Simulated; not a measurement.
A plane-wave DFT run (scalar-relativistic PAW potentials unless the input names others): input and command.

```yaml
crystal:
  lattice:
    - [3.5241013601, 0.0, 0.0]
    - [-1.76205068, 3.0519613033, 0.0]
    - [0.0, 0.0, 5.3342415803]
  atoms:
    - { symbol: Tl, position: [0.3333333333, 0.6666666667, 0.25] }
    - { symbol: Tl, position: [0.6666666667, 0.3333333333, 0.75] }
basis:
  ecutwfc: 420
kpoints:
  mp_grid: { grid: [12, 12, 8] }
  KSPACING: 60
hamiltonian:
  xc: pbesol
scf:
  occupations: { method: gaussian, width: 0.1 }
  max_iter: 75
output:
  forces: true
  eigenvalues: true
  stress: true
```

```bash
dft run input.yaml --threads 1 --pin off --max-ram 2560MiB --backend cpu --events-out ev --progress --plain --runs-dir out
```

**Question.** What is wrong with this input?

**Answer.** The program refuses it, because of a keyword of another program (kpoints.KSPACING: not typed → 60). Without that key it is accepted.

Abridged log:
```
Error: YAML parse error: error: line 13 column 3: unknown field `KSPACING`, expected one of mp_grid, list, band_path, initial_grid, further_shifts
  --> <input>:13:3
   |
11 | kpoints:
12 |   mp_grid: { grid: [12, 12, 8] }
13 |   KSPACING: 60
   |   ^ unknown field `KSPACING`, expected one of mp_grid, list, band_path, initial_grid, further_shifts
14 | hamiltonian:
15 |   xc: pbesol
   |
```

Cost: 1 run of about 0.0082 core-minutes, on Arm Neoverse V2 (shared hosts).